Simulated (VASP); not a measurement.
# SiRu (Pm-3m) in VASP: further runs, part 2 of 5

VASP 6.6.1.

## Step 10: Equation of state, PBE, 12.03 Å³/atom

INCAR

```
  PREC = Accurate
  ENCUT = 500
  EDIFF = 1E-7
  ISMEAR = 1
  SIGMA = 0.1
  LREAL = False
  LASPH = True
  NELM = 100
  ALGO = Normal
  ISIF = 2
  LWAVE = False
  LCHARG = False
  GGA = PE
  ADDGRID = False
```

KPOINTS

```
Automatic mesh
0
Gamma
  19 19 19
```

POSCAR

```
SiRu
1.0
    2.8866662573      0.0000000000      0.0000000000
    0.0000000000      2.8866662573      0.0000000000
    0.0000000000      0.0000000000      2.8866662573
Ru Si
1 1
Direct
    0.0000000000      0.0000000000      0.0000000000
    0.5000000000      0.5000000000      0.5000000000
```

Launch:

```sh
$ cat potpaw_PBE.64/Ru_pv/POTCAR potpaw_PBE.64/Si/POTCAR > POTCAR
$ mpirun -np 1 vasp_std > vasp.out
```

Wall time 20 s (1 thread of Intel Xeon 6975P-C (Granite Rapids), shared host); peak memory 0.19 GiB.

These settings aren't checked as converged: the numbers below hold their error.

What came out:

```yaml
Free_energy: -15.8544 eV
Pressure: 14.6 GPa
Band_gap_on_the_k_mesh: none (metal or under the smearing width)
```

## Step 11: Equation of state, PBE, 12.77 Å³/atom

INCAR is that of step 10.

KPOINTS is that of step 10.

POSCAR

```
SiRu
1.0
    2.9449984634      0.0000000000      0.0000000000
    0.0000000000      2.9449984634      0.0000000000
    0.0000000000      0.0000000000      2.9449984634
Ru Si
1 1
Direct
    0.0000000000      0.0000000000      0.0000000000
    0.5000000000      0.5000000000      0.5000000000
```

Launch:

```sh
$ cat potpaw_PBE.64/Ru_pv/POTCAR potpaw_PBE.64/Si/POTCAR > POTCAR
$ mpirun -np 1 vasp_std > vasp.out
```

Wall time 21 s (1 thread of Intel Xeon 6975P-C (Granite Rapids), shared host); peak memory 0.2 GiB.

These settings aren't checked as converged: the numbers below hold their error.

What came out:

```
Free energy            : -15.9077 eV
Pressure               : -2.2 GPa
Band gap on the k mesh : none (metal or under the smearing width)
```

## Step 12: Equation of state, PBE, 12.03 Å³/atom

INCAR: that of step 11 with these lines changed.

```diff
@@ -1,3 +1,3 @@
   PREC = Accurate
-  ENCUT = 500
+  ENCUT = 600
   EDIFF = 1E-7
```

KPOINTS is that of step 11.

POSCAR

```
SiRu
1.0
    2.8866662573      0.0000000000      0.0000000000
    0.0000000000      2.8866662573      0.0000000000
    0.0000000000      0.0000000000      2.8866662573
Ru Si
1 1
Direct
    0.0000000000      0.0000000000      0.0000000000
    0.5000000000      0.5000000000      0.5000000000
```

Potentials or basis: VASP PAW PBE potentials, release 64 (Ru_pv, Si).

Launch:

```sh
$ cat potpaw_PBE.64/Ru_pv/POTCAR potpaw_PBE.64/Si/POTCAR > POTCAR
$ mpirun -np 1 vasp_std > vasp.out
```

Wall time 20 s (1 thread of Intel Xeon 6975P-C (Granite Rapids), shared host); peak memory 0.21 GiB.

The run converged, but some of its settings lie outside the range that counts as converged, so its numbers aren't taken as properties of the crystal.

Results:

* Free energy: -15.8547 eV
* Pressure: 14.6 GPa
* Band gap on the k mesh: none (metal or under the smearing width)

## Step 13: Equation of state, PBE, 12.77 Å³/atom

INCAR is that of step 12.

KPOINTS is that of step 12.

POSCAR

```
SiRu
1.0
    2.9449984634      0.0000000000      0.0000000000
    0.0000000000      2.9449984634      0.0000000000
    0.0000000000      0.0000000000      2.9449984634
Ru Si
1 1
Direct
    0.0000000000      0.0000000000      0.0000000000
    0.5000000000      0.5000000000      0.5000000000
```

Launch:

```sh
$ cat potpaw_PBE.64/Ru_pv/POTCAR potpaw_PBE.64/Si/POTCAR > POTCAR
$ mpirun -np 1 vasp_std > vasp.out
```

Run time: 20 s. Hardware: 1 thread of Intel Xeon 6975P-C (Granite Rapids), shared host; peak memory 0.22 GiB.

These settings aren't checked as converged: the numbers below hold their error.

Results:

```yaml
Free_energy: -15.9079 eV
Pressure: -2.3 GPa
Band_gap_on_the_k_mesh: none (metal or under the smearing width)
```

## Step 14: Equation of state, PBE, 12.03 Å³/atom

INCAR: that of step 13 with these lines changed.

```diff
@@ -1,3 +1,3 @@
   PREC = Accurate
-  ENCUT = 600
+  ENCUT = 900
   EDIFF = 1E-7
```

KPOINTS

```
Automatic mesh
0
Gamma
  16 16 16
```

POSCAR

```
SiRu
1.0
    2.8866662573      0.0000000000      0.0000000000
    0.0000000000      2.8866662573      0.0000000000
    0.0000000000      0.0000000000      2.8866662573
Ru Si
1 1
Direct
    0.0000000000      0.0000000000      0.0000000000
    0.5000000000      0.5000000000      0.5000000000
```

Launch:

```sh
$ cat potpaw_PBE.64/Ru_pv/POTCAR potpaw_PBE.64/Si/POTCAR > POTCAR
$ mpirun -np 1 vasp_std > vasp.out
```

It took 36 s on 1 thread of Intel Xeon 6975P-C (Granite Rapids), shared host; peak memory 0.26 GiB.

The run converged, but some of its settings lie outside the range that counts as converged, so its numbers aren't taken as properties of the crystal.

What came out:

* Free energy: -15.8518 eV
* Pressure: 14.6 GPa
* Band gap on the k mesh: none (metal or under the smearing width)

## Step 15: Equation of state, PBE, 12.77 Å³/atom

INCAR is that of step 14.

KPOINTS is that of step 14.

POSCAR

```
SiRu
1.0
    2.9449984634      0.0000000000      0.0000000000
    0.0000000000      2.9449984634      0.0000000000
    0.0000000000      0.0000000000      2.9449984634
Ru Si
1 1
Direct
    0.0000000000      0.0000000000      0.0000000000
    0.5000000000      0.5000000000      0.5000000000
```

Potentials or basis: VASP PAW PBE potentials, release 64 (Ru_pv, Si).

Launch:

```sh
$ cat potpaw_PBE.64/Ru_pv/POTCAR potpaw_PBE.64/Si/POTCAR > POTCAR
$ mpirun -np 1 vasp_std > vasp.out
```

Wall time 43 s (1 thread of Intel Xeon 6975P-C (Granite Rapids), shared host); peak memory 0.28 GiB.

The run converged, but some of its settings lie outside the range that counts as converged, so its numbers aren't taken as properties of the crystal.

What came out:

| Item | Value |
| --- | --- |
| Free energy | -15.9061 eV |
| Pressure | -1.9 GPa |
| Band gap on the k mesh | none (metal or under the smearing width) |

## Step 16: Equation of state, PBE, 12.03 Å³/atom

INCAR: that of step 15 with these lines changed.

```diff
@@ -1,6 +1,6 @@
   PREC = Accurate
-  ENCUT = 900
+  ENCUT = 250
   EDIFF = 1E-7
   ISMEAR = 1
-  SIGMA = 0.1
+  SIGMA = 0.15
   LREAL = False
```

KPOINTS

```
Automatic mesh
0
Gamma
  5 5 5
```

POSCAR

```
SiRu
1.0
    2.8866662573      0.0000000000      0.0000000000
    0.0000000000      2.8866662573      0.0000000000
    0.0000000000      0.0000000000      2.8866662573
Ru Si
1 1
Direct
    0.0000000000      0.0000000000      0.0000000000
    0.5000000000      0.5000000000      0.5000000000
```

Launch:

```sh
$ cat potpaw_PBE.64/Ru_pv/POTCAR potpaw_PBE.64/Si/POTCAR > POTCAR
$ mpirun -np 1 vasp_std > vasp.out
```

Wall time 2 s (1 thread of Intel Xeon 6975P-C (Granite Rapids), shared host); peak memory 0.1 GiB.

The run converged, but some of its settings lie outside the range that counts as converged, so its numbers aren't taken as properties of the crystal.

What came out:

* Free energy: -15.8093 eV
* Band gap on the k mesh: 0.66 eV, direct

Caveat: the k mesh is coarse (spacing up to 0.44 Å⁻¹), so the values aren't converged; the cutoff is under 1.25 times the usual one of these potentials, so pressure, stress and relaxed cells hold a basis-set (Pulay) error; an odd mesh through Γ misses points on the zone boundary, where band edges often lie.

## Step 17: Equation of state, PBE, 12.77 Å³/atom

INCAR is that of step 16.

KPOINTS is that of step 16.

POSCAR

```
SiRu
1.0
    2.9449984634      0.0000000000      0.0000000000
    0.0000000000      2.9449984634      0.0000000000
    0.0000000000      0.0000000000      2.9449984634
Ru Si
1 1
Direct
    0.0000000000      0.0000000000      0.0000000000
    0.5000000000      0.5000000000      0.5000000000
```

Launch:

```sh
$ cat potpaw_PBE.64/Ru_pv/POTCAR potpaw_PBE.64/Si/POTCAR > POTCAR
$ mpirun -np 1 vasp_std > vasp.out
```

It took 1.8 s on 1 thread of Intel Xeon 6975P-C (Granite Rapids), shared host; peak memory 0.11 GiB.

These settings aren't checked as converged: the numbers below hold their error.

Results:

```yaml
Free_energy: -15.8625 eV
Band_gap_on_the_k_mesh: 0.62 eV, direct
```

Caveat: the k mesh is coarse (spacing up to 0.43 Å⁻¹), so the values aren't converged; the cutoff is under 1.25 times the usual one of these potentials, so pressure, stress and relaxed cells hold a basis-set (Pulay) error; an odd mesh through Γ misses points on the zone boundary, where band edges often lie.

## Step 18: Equation of state, PBE, 12.03 Å³/atom

INCAR: that of step 17 with these lines changed.

```diff
@@ -1,3 +1,3 @@
   PREC = Accurate
-  ENCUT = 250
+  ENCUT = 300
   EDIFF = 1E-7
```

KPOINTS is that of step 17.

POSCAR

```
SiRu
1.0
    2.8866662573      0.0000000000      0.0000000000
    0.0000000000      2.8866662573      0.0000000000
    0.0000000000      0.0000000000      2.8866662573
Ru Si
1 1
Direct
    0.0000000000      0.0000000000      0.0000000000
    0.5000000000      0.5000000000      0.5000000000
```

Potentials or basis: VASP PAW PBE potentials, release 64 (Ru_pv, Si).

Launch:

```sh
$ cat potpaw_PBE.64/Ru_pv/POTCAR potpaw_PBE.64/Si/POTCAR > POTCAR
$ mpirun -np 1 vasp_std > vasp.out
```

Run time: 2.2 s. Hardware: 1 thread of Intel Xeon 6975P-C (Granite Rapids), shared host; peak memory 0.11 GiB.

The run converged, but some of its settings lie outside the range that counts as converged, so its numbers aren't taken as properties of the crystal.

What came out:

```yaml
Free_energy: -15.8369 eV
Pressure: 14.0 GPa
Band_gap_on_the_k_mesh: 0.65 eV, direct
```

Caveat: the k mesh is coarse (spacing up to 0.44 Å⁻¹), so the values aren't converged; the cutoff is under 1.25 times the usual one of these potentials, so pressure, stress and relaxed cells hold a basis-set (Pulay) error; an odd mesh through Γ misses points on the zone boundary, where band edges often lie.

## Step 19: Equation of state, PBE, 12.77 Å³/atom

INCAR is that of step 18.

KPOINTS is that of step 18.

POSCAR

```
SiRu
1.0
    2.9449984634      0.0000000000      0.0000000000
    0.0000000000      2.9449984634      0.0000000000
    0.0000000000      0.0000000000      2.9449984634
Ru Si
1 1
Direct
    0.0000000000      0.0000000000      0.0000000000
    0.5000000000      0.5000000000      0.5000000000
```

Launch:

```sh
$ cat potpaw_PBE.64/Ru_pv/POTCAR potpaw_PBE.64/Si/POTCAR > POTCAR
$ mpirun -np 1 vasp_std > vasp.out
```

Run time: 2.3 s. Hardware: 1 thread of Intel Xeon 6975P-C (Granite Rapids), shared host; peak memory 0.11 GiB.

The run converged, but some of its settings lie outside the range that counts as converged, so its numbers aren't taken as properties of the crystal.

Results:

| Item | Value |
| --- | --- |
| Free energy | -15.8912 eV |
| Pressure | -3.0 GPa |
| Band gap on the k mesh | 0.62 eV, direct |

Caveat: the k mesh is coarse (spacing up to 0.43 Å⁻¹), so the values aren't converged; the cutoff is under 1.25 times the usual one of these potentials, so pressure, stress and relaxed cells hold a basis-set (Pulay) error; an odd mesh through Γ misses points on the zone boundary, where band edges often lie.

## Step 20: Equation of state, PBE, 12.03 Å³/atom

INCAR: that of step 19 with these lines changed.

```diff
@@ -1,3 +1,3 @@
   PREC = Accurate
-  ENCUT = 300
+  ENCUT = 350
   EDIFF = 1E-7
```

KPOINTS is that of step 19.

POSCAR

```
SiRu
1.0
    2.8866662573      0.0000000000      0.0000000000
    0.0000000000      2.8866662573      0.0000000000
    0.0000000000      0.0000000000      2.8866662573
Ru Si
1 1
Direct
    0.0000000000      0.0000000000      0.0000000000
    0.5000000000      0.5000000000      0.5000000000
```

Launch:

```sh
$ cat potpaw_PBE.64/Ru_pv/POTCAR potpaw_PBE.64/Si/POTCAR > POTCAR
$ mpirun -np 1 vasp_std > vasp.out
```

It took 2.1 s on 1 thread of Intel Xeon 6975P-C (Granite Rapids), shared host; peak memory 0.11 GiB.

The run converged, but some of its settings lie outside the range that counts as converged, so its numbers aren't taken as properties of the crystal.

What came out:

| Item | Value |
| --- | --- |
| Free energy | -15.8429 eV |
| Pressure | 13.5 GPa |
| Band gap on the k mesh | 0.65 eV, direct |

Caveat: the k mesh is coarse (spacing up to 0.44 Å⁻¹), so the values aren't converged; an odd mesh through Γ misses points on the zone boundary, where band edges often lie.

## Step 21: Equation of state, PBE, 12.77 Å³/atom

INCAR is that of step 20.

KPOINTS is that of step 20.

POSCAR

```
SiRu
1.0
    2.9449984634      0.0000000000      0.0000000000
    0.0000000000      2.9449984634      0.0000000000
    0.0000000000      0.0000000000      2.9449984634
Ru Si
1 1
Direct
    0.0000000000      0.0000000000      0.0000000000
    0.5000000000      0.5000000000      0.5000000000
```

Potentials or basis: VASP PAW PBE potentials, release 64 (Ru_pv, Si).

Launch:

```sh
$ cat potpaw_PBE.64/Ru_pv/POTCAR potpaw_PBE.64/Si/POTCAR > POTCAR
$ mpirun -np 1 vasp_std > vasp.out
```

Run time: 2.3 s. Hardware: 1 thread of Intel Xeon 6975P-C (Granite Rapids), shared host; peak memory 0.11 GiB.

The run converged, but some of its settings lie outside the range that counts as converged, so its numbers aren't taken as properties of the crystal.

What came out:

```yaml
Free_energy: -15.8977 eV
Pressure: -3.6 GPa
Band_gap_on_the_k_mesh: 0.62 eV, direct
```

Caveat: the k mesh is coarse (spacing up to 0.43 Å⁻¹), so the values aren't converged; an odd mesh through Γ misses points on the zone boundary, where band edges often lie.

## Step 22: Equation of state, PBE, 12.03 Å³/atom

INCAR: that of step 21 with these lines changed.

```diff
@@ -1,3 +1,3 @@
   PREC = Accurate
-  ENCUT = 350
+  ENCUT = 400
   EDIFF = 1E-7
```

KPOINTS is that of step 21.

POSCAR

```
SiRu
1.0
    2.8866662573      0.0000000000      0.0000000000
    0.0000000000      2.8866662573      0.0000000000
    0.0000000000      0.0000000000      2.8866662573
Ru Si
1 1
Direct
    0.0000000000      0.0000000000      0.0000000000
    0.5000000000      0.5000000000      0.5000000000
```

Launch:

```sh
$ cat potpaw_PBE.64/Ru_pv/POTCAR potpaw_PBE.64/Si/POTCAR > POTCAR
$ mpirun -np 1 vasp_std > vasp.out
```

Run time: 2.4 s. Hardware: 1 thread of Intel Xeon 6975P-C (Granite Rapids), shared host; peak memory 0.12 GiB.

The run converged, but some of its settings lie outside the range that counts as converged, so its numbers aren't taken as properties of the crystal.

Results:

- Free energy: -15.8487 eV
- Pressure: 14.1 GPa
- Band gap on the k mesh: 0.65 eV, direct

Caveat: the k mesh is coarse (spacing up to 0.44 Å⁻¹), so the values aren't converged; an odd mesh through Γ misses points on the zone boundary, where band edges often lie.

## Step 23: Equation of state, PBE, 12.77 Å³/atom

INCAR is that of step 22.

KPOINTS is that of step 22.

POSCAR

```
SiRu
1.0
    2.9449984634      0.0000000000      0.0000000000
    0.0000000000      2.9449984634      0.0000000000
    0.0000000000      0.0000000000      2.9449984634
Ru Si
1 1
Direct
    0.0000000000      0.0000000000      0.0000000000
    0.5000000000      0.5000000000      0.5000000000
```

Launch:

```sh
$ cat potpaw_PBE.64/Ru_pv/POTCAR potpaw_PBE.64/Si/POTCAR > POTCAR
$ mpirun -np 1 vasp_std > vasp.out
```

Wall time 2.3 s (1 thread of Intel Xeon 6975P-C (Granite Rapids), shared host); peak memory 0.12 GiB.

The run converged, but some of its settings lie outside the range that counts as converged, so its numbers aren't taken as properties of the crystal.

Results:

```
Free energy            : -15.9012 eV
Pressure               : -3.0 GPa
Band gap on the k mesh : 0.62 eV, direct
```

Caveat: the k mesh is coarse (spacing up to 0.43 Å⁻¹), so the values aren't converged; an odd mesh through Γ misses points on the zone boundary, where band edges often lie.

## Step 24: Equation of state, PBE, 12.03 Å³/atom

INCAR: that of step 23 with these lines changed.

```diff
@@ -1,3 +1,3 @@
   PREC = Accurate
-  ENCUT = 400
+  ENCUT = 500
   EDIFF = 1E-7
```

KPOINTS is that of step 23.

POSCAR

```
SiRu
1.0
    2.8866662573      0.0000000000      0.0000000000
    0.0000000000      2.8866662573      0.0000000000
    0.0000000000      0.0000000000      2.8866662573
Ru Si
1 1
Direct
    0.0000000000      0.0000000000      0.0000000000
    0.5000000000      0.5000000000      0.5000000000
```

Potentials or basis: VASP PAW PBE potentials, release 64 (Ru_pv, Si).

Launch:

```sh
$ cat potpaw_PBE.64/Ru_pv/POTCAR potpaw_PBE.64/Si/POTCAR > POTCAR
$ mpirun -np 1 vasp_std > vasp.out
```

Wall time 3.1 s (1 thread of Intel Xeon 6975P-C (Granite Rapids), shared host); peak memory 0.13 GiB.

These settings aren't checked as converged: the numbers below hold their error.

What came out:

| Item | Value |
| --- | --- |
| Free energy | -15.8510 eV |
| Pressure | 14.6 GPa |
| Band gap on the k mesh | 0.65 eV, direct |

Caveat: the k mesh is coarse (spacing up to 0.44 Å⁻¹), so the values aren't converged; an odd mesh through Γ misses points on the zone boundary, where band edges often lie.

## Step 25: Equation of state, PBE, 12.77 Å³/atom

INCAR is that of step 24.

KPOINTS is that of step 24.

POSCAR

```
SiRu
1.0
    2.9449984634      0.0000000000      0.0000000000
    0.0000000000      2.9449984634      0.0000000000
    0.0000000000      0.0000000000      2.9449984634
Ru Si
1 1
Direct
    0.0000000000      0.0000000000      0.0000000000
    0.5000000000      0.5000000000      0.5000000000
```

Launch:

```sh
$ cat potpaw_PBE.64/Ru_pv/POTCAR potpaw_PBE.64/Si/POTCAR > POTCAR
$ mpirun -np 1 vasp_std > vasp.out
```

Run time: 2.6 s. Hardware: 1 thread of Intel Xeon 6975P-C (Granite Rapids), shared host; peak memory 0.13 GiB.

The run converged, but some of its settings lie outside the range that counts as converged, so its numbers aren't taken as properties of the crystal.

What came out:

- Free energy: -15.9033 eV
- Pressure: -2.5 GPa
- Band gap on the k mesh: 0.62 eV, direct

Caveat: the k mesh is coarse (spacing up to 0.43 Å⁻¹), so the values aren't converged; an odd mesh through Γ misses points on the zone boundary, where band edges often lie.

## Step 26: Equation of state, PBE, 12.03 Å³/atom

INCAR: that of step 25 with these lines changed.

```diff
@@ -1,3 +1,3 @@
   PREC = Accurate
-  ENCUT = 500
+  ENCUT = 600
   EDIFF = 1E-7
```

KPOINTS is that of step 25.

POSCAR

```
SiRu
1.0
    2.8866662573      0.0000000000      0.0000000000
    0.0000000000      2.8866662573      0.0000000000
    0.0000000000      0.0000000000      2.8866662573
Ru Si
1 1
Direct
    0.0000000000      0.0000000000      0.0000000000
    0.5000000000      0.5000000000      0.5000000000
```

Launch:

```sh
$ cat potpaw_PBE.64/Ru_pv/POTCAR potpaw_PBE.64/Si/POTCAR > POTCAR
$ mpirun -np 1 vasp_std > vasp.out
```

It took 2.7 s on 1 thread of Intel Xeon 6975P-C (Granite Rapids), shared host; peak memory 0.13 GiB.

These settings aren't checked as converged: the numbers below hold their error.

Results:

```
Free energy            : -15.8513 eV
Pressure               : 14.6 GPa
Band gap on the k mesh : 0.65 eV, direct
```

Caveat: the k mesh is coarse (spacing up to 0.44 Å⁻¹), so the values aren't converged; an odd mesh through Γ misses points on the zone boundary, where band edges often lie.

## Step 27: Equation of state, PBE, 12.77 Å³/atom

INCAR is that of step 26.

KPOINTS is that of step 26.

POSCAR

```
SiRu
1.0
    2.9449984634      0.0000000000      0.0000000000
    0.0000000000      2.9449984634      0.0000000000
    0.0000000000      0.0000000000      2.9449984634
Ru Si
1 1
Direct
    0.0000000000      0.0000000000      0.0000000000
    0.5000000000      0.5000000000      0.5000000000
```

Potentials or basis: VASP PAW PBE potentials, release 64 (Ru_pv, Si).

Launch:

```sh
$ cat potpaw_PBE.64/Ru_pv/POTCAR potpaw_PBE.64/Si/POTCAR > POTCAR
$ mpirun -np 1 vasp_std > vasp.out
```

Run time: 2.7 s. Hardware: 1 thread of Intel Xeon 6975P-C (Granite Rapids), shared host; peak memory 0.14 GiB.

The run converged, but some of its settings lie outside the range that counts as converged, so its numbers aren't taken as properties of the crystal.

Results:

- Free energy: -15.9035 eV
- Pressure: -2.6 GPa
- Band gap on the k mesh: 0.62 eV, direct

Caveat: the k mesh is coarse (spacing up to 0.43 Å⁻¹), so the values aren't converged; an odd mesh through Γ misses points on the zone boundary, where band edges often lie.

## Step 28: Equation of state, PBE, 12.03 Å³/atom

INCAR: that of step 27 with these lines changed.

```diff
@@ -1,3 +1,3 @@
   PREC = Accurate
-  ENCUT = 600
+  ENCUT = 250
   EDIFF = 1E-7
```

KPOINTS

```
Automatic mesh
0
Gamma
  10 10 10
```

POSCAR

```
SiRu
1.0
    2.8866662573      0.0000000000      0.0000000000
    0.0000000000      2.8866662573      0.0000000000
    0.0000000000      0.0000000000      2.8866662573
Ru Si
1 1
Direct
    0.0000000000      0.0000000000      0.0000000000
    0.5000000000      0.5000000000      0.5000000000
```

Launch:

```sh
$ cat potpaw_PBE.64/Ru_pv/POTCAR potpaw_PBE.64/Si/POTCAR > POTCAR
$ mpirun -np 1 vasp_std > vasp.out
```

Run time: 2.9 s. Hardware: 1 thread of Intel Xeon 6975P-C (Granite Rapids), shared host; peak memory 0.11 GiB.

The run converged, but some of its settings lie outside the range that counts as converged, so its numbers aren't taken as properties of the crystal.

What came out:

```
Free energy            : -15.8185 eV
Band gap on the k mesh : none (metal or under the smearing width)
```

Caveat: the cutoff is under 1.25 times the usual one of these potentials, so pressure, stress and relaxed cells hold a basis-set (Pulay) error.

(Continued in part 3 of 5.)
